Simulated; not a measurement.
**YBe13, one structure, two calculations**

Cell: a computed structure from the Materials Project (it need not be an observed phase), atoms as given.

Space group Fm-3c (No. 226); a = 10.2091 Å.

```
site  Wyckoff  site symmetry       x       y       z
   Y       8a            432  0.2500  0.7500  0.7500
 Be3       8b           m-3.  0.5000  0.0000  0.0000
 Be5      96i            m..  0.8864  0.5000  0.1762
```

One atom of each set is listed; the run and its k-mesh use a cell of 28 atoms with edges of 7.22, 7.22, 7.22 Å.

First run. Method: Kohn–Sham DFT, PBE, plane waves and PAW, scalar-relativistic, 420 eV cutoff, Γ-centred 5×5×5 k-points, Fermi–Dirac smearing 0.05 eV.

```
site  V_zz (10²¹ V/m²)     η
 Be5              0.14  0.64
```

Second run. The same atoms and settings, except that the functional is r2SCAN, the cutoff is 500 eV and the mesh is 6×6×6.

Task: What does the second run give?

Result: 

```tsv
site	V_zz	η	change of V_zz
Be5	0.14	0.53	0.00
```

No V_zz moves by more than 0.01. Sites without a gradient aren't listed.

Cost: of two timed runs behind this (inputs of 28 atoms), the shorter needed 20 s of wall time and the longer 58 s, on one thread of Arm Neoverse V1. The hosts were shared with other jobs. The program was a development build.
